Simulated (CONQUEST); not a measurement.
# ZrO2 (P1) in CONQUEST: convergence with scf tolerance

Aim: find how far scf tolerance must go before the results for ZrO2 settle, at LDA. This setting moves, with any that are tied to it; all else stays.

All numbers are computed with CONQUEST 1.3; they aren't measurements. Logs are shortened: lines on timing, memory, paths and dates and some standing lists are left out, and cuts for length are marked.

### 1 The cell of the first run

The typed cell holds 6 atoms: a = 3.599 Å, b = 3.599 Å, c = 5.090 Å, α = 90.00°, β = 90.00°, γ = 90.00°.

The cell comes from a database or a generator and needn't be the stable form of this composition.

The cell isn't the ideal one: atoms moved at random.

### 2 With scf tolerance 0.01

Contents of Conquest_input:

```
IO.Title ZrO2
IO.Coordinates coords.dat
IO.FractionalAtomicCoords T
IO.Iprint 2
IO.Iprint_init 1
General.NumberOfSpecies 2
General.PseudopotentialType hamann
AtomMove.TypeOfRun static
AtomMove.FullStress T
Grid.GridCutoff 150
DM.SolutionMethod diagon
Diag.MPMesh T
Diag.GammaCentred T
Diag.MPMeshX 5
Diag.MPMeshY 5
Diag.MPMeshZ 4
Diag.kT 0.00183747
minE.SCTolerance 0.01
SC.MaxIters 100
IO.AtomChargeOutput T
%block ChemicalSpeciesLabel
1 91.220 Zr
2 16.000 O
%endblock
```

Contents of coords.dat:

```
    6.8016465257     0.0000000000     0.0000000000
    0.0000000000     6.8016465257     0.0000000000
    0.0000000000     0.0000000000     9.6189807632
6
  0.4950205000   0.5023055000   0.4983435000 1 T T T
  0.9950205000   0.0023055000   0.9983435000 1 T T T
  0.0021350000   0.4982050000   0.2493590000 2 T T T
  0.5021350000   0.9982050000   0.7493590000 2 T T T
  0.4995030000   0.0097900000   0.2476840000 2 T T T
  0.9995030000   0.5097900000   0.7476840000 2 T T T
```

Potentials or basis: PseudoDojo NC LDA, DZP, grid cutoff 150 Ha.

On the command line:

```bash
OMP_NUM_THREADS=1 Conquest
```

Wall time 45 s (1 thread of AMD EPYC 7R43 (Zen 3), shared host); peak memory 1.1 GiB.

Results:

| Item | Value |
| --- | --- |
| Free energy | -4573.1606 eV |
| Band gap on the k mesh | 6.53 eV |
| Mulliken charges | Zr +2.96; O -1.48 e |

### 3 With scf tolerance 0.001

Edit Conquest_input of step 2 so:

```diff
@@ -17,3 +17,3 @@
 Diag.kT 0.00183747
-minE.SCTolerance 0.01
+minE.SCTolerance 0.001
 SC.MaxIters 100
```

coords.dat is that of step 2.

Potentials or basis: PseudoDojo NC LDA, DZP, grid cutoff 150 Ha.

On the command line:

```bash
OMP_NUM_THREADS=1 Conquest
```

Wall time 87 s (1 thread of AMD EPYC 7R43 (Zen 3), shared host); peak memory 1.1 GiB.

What came out:

- Free energy: -4565.6684 eV
- Pressure: -3.6 GPa
- Band gap on the k mesh: 2.90 eV
- Mulliken charges: Zr +1.84; O -0.92 e

### 4 With scf tolerance 0.0001

Edit Conquest_input of step 3 so:

```diff
@@ -17,3 +17,3 @@
 Diag.kT 0.00183747
-minE.SCTolerance 0.001
+minE.SCTolerance 0.0001
 SC.MaxIters 100
```

coords.dat is that of step 3.

On the command line:

```bash
OMP_NUM_THREADS=1 Conquest
```

It took 97 s on 1 thread of AMD EPYC 7R43 (Zen 3), shared host; peak memory 1.1 GiB.

It converged, with:

* Free energy: -4565.6632 eV
* Pressure: -5.4 GPa
* Largest force: 0.417 eV/Å
* Band gap on the k mesh: 3.00 eV
* Mulliken charges: Zr +1.87; O -0.93 e

### 5 With scf tolerance 1e-05

Edit Conquest_input of step 4 so:

```diff
@@ -17,3 +17,3 @@
 Diag.kT 0.00183747
-minE.SCTolerance 0.0001
+minE.SCTolerance 1e-05
 SC.MaxIters 100
```

coords.dat is that of step 4.

On the command line:

```bash
OMP_NUM_THREADS=1 Conquest
```

Run time: 1.7 min. Hardware: 1 thread of AMD EPYC 7R43 (Zen 3), shared host; peak memory 1.1 GiB.

Results (log left out):

| Property | Result |
| --- | --- |
| Free energy | -4565.6632 eV |
| Pressure | -5.5 GPa |
| Largest force | 0.416 eV/Å |
| Band gap on the k mesh | 3.00 eV |
| Mulliken charges | Zr +1.87; O -0.93 e |

### 6 With scf tolerance 1e-06

Edit Conquest_input of step 5 so:

```diff
@@ -17,3 +17,3 @@
 Diag.kT 0.00183747
-minE.SCTolerance 1e-05
+minE.SCTolerance 1e-06
 SC.MaxIters 100
```

coords.dat is that of step 5.

Potentials or basis: PseudoDojo NC LDA, DZP, grid cutoff 150 Ha.

On the command line:

```bash
OMP_NUM_THREADS=1 Conquest
```

Wall time 2.1 min (1 thread of AMD EPYC 7R43 (Zen 3), shared host); peak memory 1.1 GiB.

It converged, with:

| Item | Value |
| --- | --- |
| Free energy | -4565.6632 eV |
| Pressure | -5.6 GPa |
| Largest force | 0.417 eV/Å |
| Band gap on the k mesh | 3.00 eV |
| Mulliken charges | Zr +1.87; O -0.93 e |

### 7 With scf tolerance 1e-07

Edit Conquest_input of step 6 so:

```diff
@@ -17,3 +17,3 @@
 Diag.kT 0.00183747
-minE.SCTolerance 1e-06
+minE.SCTolerance 1e-07
 SC.MaxIters 100
```

coords.dat is that of step 6.

On the command line:

```bash
OMP_NUM_THREADS=1 Conquest
```

Run time: 2.2 min. Hardware: 1 thread of AMD EPYC 7R43 (Zen 3), shared host; peak memory 1.1 GiB.

The run converged. Its results:

| Property | Result |
| --- | --- |
| Free energy | -4565.6632 eV |
| Pressure | -5.6 GPa |
| Largest force | 0.417 eV/Å |
| Band gap on the k mesh | 3.00 eV |
| Mulliken charges | Zr +1.87; O -0.93 e |

### 8 With scf tolerance 1e-08

Edit Conquest_input of step 7 so:

```diff
@@ -17,3 +17,3 @@
 Diag.kT 0.00183747
-minE.SCTolerance 1e-07
+minE.SCTolerance 1e-08
 SC.MaxIters 100
```

coords.dat is that of step 7.

On the command line:

```bash
OMP_NUM_THREADS=1 Conquest
```

Wall time 2.6 min (1 thread of AMD EPYC 7R43 (Zen 3), shared host); peak memory 1.1 GiB.

Results (log left out):

```
Free energy            : -4565.6632 eV
Pressure               : -5.6 GPa
Largest force          : 0.417 eV/Å
Band gap on the k mesh : 3.00 eV
Mulliken charges       : Zr +1.87; O -0.93 e
```

### 9 With scf tolerance 1e-09

Edit Conquest_input of step 8 so:

```diff
@@ -17,3 +17,3 @@
 Diag.kT 0.00183747
-minE.SCTolerance 1e-08
+minE.SCTolerance 1e-09
 SC.MaxIters 100
```

coords.dat is that of step 8.

Potentials or basis: PseudoDojo NC LDA, DZP, grid cutoff 150 Ha.

On the command line:

```bash
OMP_NUM_THREADS=1 Conquest
```

The log of the run:

```text
Simulation cell dimensions:     6.8016 a0 x     6.8016 a0 x     9.6190 a0

      Atomic coordinates (a0)
         Atom         X         Y         Z  Species
            1    3.3670    3.4165    4.7936        1
            2    6.7678    0.0157    9.6030        1
            3    0.0145    3.3886    2.3986        2
            4    3.4153    6.7894    7.2081        2
            5    3.3974    0.0666    2.3825        2
            6    6.7983    3.4674    7.1920        2

         Monkhorst-Pack mesh:   5 x   5 x   4 gamma-centred
        This calculation includes non-local pseudopotentials,
         with a maximum core radius of      8.21534024

    Job title: ZrO2
    Job to be run: static calculation

[... 5 lines left out ...]
      Using Fermi-Dirac smearing

    Integration grid size:     40 x   40 x   60

    Integration grid spacing:  0.170 a0 x 0.170 a0 x 0.160 a0

    Number of species:  2
    --------------------------------------------------------
    |   #  mass (au)  Charge (e)  SF Rad (a0)  NSF  Label  |
    --------------------------------------------------------
    |   1     91.220      12.000        8.502   19  Zr     |
    |   2     16.000       6.000        5.101   13  O      |
    --------------------------------------------------------
          SCF tolerance:                 0.00000000
          SCF iterations:               100

    LibXC version:  6. 2. 2
    Using the LDA functional Slater exchange
    Using the LDA functional Perdew & Wang

           radial cut-off to be used is taken to be max PAO cut-off radius for this species:    8.215340

           greatest ang. mom. for making density from PAOs:  2

           radial cut-off to be used is taken to be max PAO cut-off radius for this species:    4.856058

           greatest ang. mom. for making density from PAOs:  2
    Minimum blocs/proc is     1500. Maximum blocs/proc is     1500
    set_atom_dens: In set_atomic_density, electrons :      48.000000000000
 matrix_size & matrix_size_padH =           90          90

    Screened ion int: energy:    -124.916589403299 Ha

    new_SC_potl: Starting.  Tolerance:  0.10000E-08

    PulayMixSC: Starting Pulay mixing, A_up =  0.500 A_dn =  0.500
    PulayMixSC: Spin non-polarised calculation.
          Harris-Foulkes Energy            :      -168.060551586509234 Ha
          (TS=0 as O(N) or entropic contribution is negligible)
          DFT Total Energy                 :      -167.273160578234126 Ha
          Total number of electrons        :        47.999999999999893
    PulayMixSC: Pulay iteration     1 residual:              0.85255E-02
          Harris-Foulkes Energy            :      -167.876381780702417 Ha
          (TS=0 as O(N) or entropic contribution is negligible)
          DFT Total Energy                 :      -167.538851471477585 Ha
          Total number of electrons        :        48.000008236175930
    PulayMixSC: Pulay iteration     2 residual:              0.67890E-02
          Harris-Foulkes Energy            :      -167.787460168333382 Ha
          (TS=0 as O(N) or entropic contribution is negligible)
          DFT Total Energy                 :      -167.784246732723545 Ha
          Total number of electrons        :        48.000012258225865
    PulayMixSC: Pulay iteration     3 residual:              0.10381E-02
          Harris-Foulkes Energy            :      -167.789279818111595 Ha
          (TS=0 as O(N) or entropic contribution is negligible)
          DFT Total Energy                 :      -167.774947177311333 Ha
          Total number of electrons        :        48.000022781219307
    PulayMixSC: Pulay iteration     4 residual:              0.10747E-02
          Harris-Foulkes Energy            :      -167.785218354956442 Ha
          (TS=0 as O(N) or entropic contribution is negligible)
          DFT Total Energy                 :      -167.784645963296839 Ha
          Total number of electrons        :        48.000021542532821
    PulayMixSC: Pulay iteration     5 residual:              0.20268E-03
          Harris-Foulkes Energy            :      -167.785029078311425 Ha
          (TS=0 as O(N) or entropic contribution is negligible)
          DFT Total Energy                 :      -167.785026913992766 Ha
          Total number of electrons        :        48.000021420778261
    PulayMixSC: Pulay iteration     6 residual:              0.13510E-04
          Harris-Foulkes Energy            :      -167.785028481249469 Ha
          (TS=0 as O(N) or entropic contribution is negligible)
          DFT Total Energy                 :      -167.785028242894271 Ha
          Total number of electrons        :        48.000021498496324
    PulayMixSC: Pulay iteration     7 residual:              0.42299E-05
          Harris-Foulkes Energy            :      -167.785028400539829 Ha
          (TS=0 as O(N) or entropic contribution is negligible)
          DFT Total Energy                 :      -167.785028386183797 Ha
          Total number of electrons        :        48.000021489703528
    PulayMixSC: Pulay iteration     8 residual:              0.13186E-05
          Harris-Foulkes Energy            :      -167.785028397090827 Ha
          (TS=0 as O(N) or entropic contribution is negligible)
          DFT Total Energy                 :      -167.785028396596005 Ha
          Total number of electrons        :        48.000021506123943
    PulayMixSC: Pulay iteration     9 residual:              0.32754E-06
          Harris-Foulkes Energy            :      -167.785028396893978 Ha
          (TS=0 as O(N) or entropic contribution is negligible)
          DFT Total Energy                 :      -167.785028396878744 Ha
          Total number of electrons        :        48.000021508238099
    PulayMixSC: Pulay iteration    10 residual:              0.56812E-07
          Harris-Foulkes Energy            :      -167.785028396885650 Ha
          (TS=0 as O(N) or entropic contribution is negligible)
          DFT Total Energy                 :      -167.785028396883661 Ha
          Total number of electrons        :        48.000021508050835
    PulayMixSC: Pulay iteration    11 residual:              0.19984E-07
          Harris-Foulkes Energy            :      -167.785028396884798 Ha
          (TS=0 as O(N) or entropic contribution is negligible)
          DFT Total Energy                 :      -167.785028396884570 Ha
          Total number of electrons        :        48.000021507768110
    PulayMixSC: Pulay iteration    12 residual:              0.26210E-08
          Harris-Foulkes Energy            :      -167.785028396884798 Ha
          (TS=0 as O(N) or entropic contribution is negligible)
          DFT Total Energy                 :      -167.785028396884343 Ha
          Total number of electrons        :        48.000021507747988
    PulayMixSC: Pulay iteration    13 residual:              0.93961E-09
    PulayMixSC: Reached SCF tolerance of  0.93961E-09 after     13 iterations
      | Number of electrons      =        48.000022
      |* band energy as 2Tr[K.H] =       -40.554321772412095 Ha
      |  screened ion-ion energy =      -124.916589403298730 Ha
      |  Ha correction           =        -1.113464760282165 Ha
      |  XC correction           =        -1.200652497000782 Ha
      |* Harris-Foulkes energy   =      -167.785028396884798 Ha
      |* DFT total energy        =      -167.785028396884343 Ha
      |  estimated accuracy      =        -0.000000000000455 Ha

    force: Forces on atoms (Ha/a0)
    force:  Atom   X              Y              Z
    force:     1   0.0023632981   0.0006990779   0.0002878777
    force:     2   0.0023632981   0.0006990779   0.0002878777
    force:     3  -0.0029940751   0.0069509543  -0.0013549899
    force:     4  -0.0029940751   0.0069509543  -0.0013549899
    force:     5   0.0005248313  -0.0079773918   0.0013603766
    force:     6   0.0005248313  -0.0079773918   0.0013603766

    force: Maximum force :        0.00797739(Ha/a0) on atom         6 in y direction
    force: Force Residual:        0.00660903 Ha/a0
    force: Total stress:          5.27297392     0.07061548    -0.37250507 GPa
                             0.07061548     5.84895509    -1.48261116
                            -0.37250507    -1.48261116     5.55107484
    force: Average pressure:     -5.55766795 GPa

    force: Finished force
    get_E_and_F: Change in energy during last step of electronic optimisation:  0.00000E+00

    BIBLIOGRAPHY: Please consider citing the following references in the conquest.bib file

    CONQUEST:         Bowler2002pt, Miyazaki2004, Nakata2020
    Basis:            Bowler2019
    DM:               Bowler:2006xr
    Pseudopotentials: Hamann2013, Bowler2019
    XC references from LibXC:
      P. A. M. Dirac.,  Math. Proc. Cambridge Philos. Soc. 26, 376 (1930)
```

Wall time 3.1 min (1 thread of AMD EPYC 7R43 (Zen 3), shared host); peak memory 1.1 GiB.

Results:

```
Free energy            : -4565.6632 eV
Pressure               : -5.6 GPa
Largest force          : 0.417 eV/Å
Band gap on the k mesh : 3.00 eV
Mulliken charges       : Zr +1.87; O -0.93 e
```

### 10 The series at a glance

```tsv
scf tolerance	energy less the tightest run, at zero smearing (meV/atom)	pressure (GPa)	gap on the mesh (eV)	SCF cycles	CPU time (s)	peak memory (GiB)
0.01	-1249.56	-	6.528	1	45	1.1
0.001	-0.86	-3.55	2.904	5	87	1.1
0.0001	0.00	-5.44	2.996	6	97	1.1
1e-05	0.00	-5.51	3.000	7	100	1.1
1e-06	0.00	-5.56	3.002	9	120	1.1
1e-07	0.00	-5.56	3.002	10	130	1.1
1e-08	0.00	-5.56	3.002	12	160	1.1
1e-09	0.00	-5.56	3.002	13	190	1.1
```

Against the tightest run, the energy stays within 1 meV/atom from 0.001 on; the pressure stays within 0.1 GPa from 1e-05 on; the gap on the mesh stays within 0.01 eV from 0.0001 on. The tightest run that finished is the yardstick and may itself not be fully converged.

Caveats: an odd mesh through Γ misses points on the zone boundary, where band edges often lie; the basis of atomic orbitals isn't converged, which shifts pressures, moduli and gaps.
